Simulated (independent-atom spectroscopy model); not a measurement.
YCuO₂: microprobe k-ratios

Material: YCuO₂, density 4.953 g/cm³ (from a cell in the Crystallography Open Database). k-ratios are calculated against notional pure-element standards by Monte Carlo with 8000 tracks; absorption is included, secondary fluorescence is not, and H to Be give no line. Absorption of lines under 1 keV comes from tables that are poor there, so their k-ratios are uncertain by tens of per cent; lines near an edge of the matrix are ill-defined too.

Beam 25 keV at normal incidence, take-off angle 40°.

```
 line  mass share (%)  k-ratio  k / mass fraction  escaping fraction  mean depth (nm)
 Y Lα            48.2    0.346               0.72               0.48              850
Cu Kα            34.5    0.332               0.96               0.96              680
 O Kα            17.3   0.0360               0.21               0.07              910
```

Run: 0.76 s of CPU time on 1 thread of Intel(R) Xeon(R) Processor @ 2.60GHz (shared host), peak memory 0.87 GiB. The time includes the standards where they had not yet been cached.
